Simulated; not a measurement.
Fe: the effect of functional

The system is Fe.

```xyz
1
Lattice="-1.4333 1.4333 1.4333 1.4333 -1.4333 1.4333 1.4333 1.4333 -1.4333" Properties=species:S:1:pos:R:3 pbc="T T T"
Fe    0.0000    0.0000    0.0000
```

The cell isn't the ideal one: volume scaled by 0.98.

Alike in all runs:

- Program: an electronic-structure code
- Task: single point
- Potentials or basis: all-electron LAPW, scalar-relativistic
- Cutoff: 307 eV (chosen from the basis error)
- Basis error allowed: 0.001 eV/atom
- k mesh: 13 × 13 × 13
- Occupations: fermi-dirac, width 0.05 eV
- Spin: collinear spin, ferromagnetic start
- Starting moments: [3.0] μB

| functional | pressure (GPa) | moment (μB) |
| --- | --- | --- |
| LDA | -23.8 | 2.16 |
| PBEsol | -16.0 | 2.19 |
| r2SCAN | ? | ? |

Task: What does the run with functional r2SCAN give?

Result: Pressure -0.1 GPa; moment 2.65 μB.

Runs at the PBE level aren't shown here.

Wall times: LDA single point, 6.7 s; PBEsol single point, 9.2 s; r2SCAN single point, 14 s. They ran on 2 threads of Arm Neoverse V1. The times give a sense of scale, and aren't a controlled comparison. The hosts were shared, so the times are rough. The program was a development build.
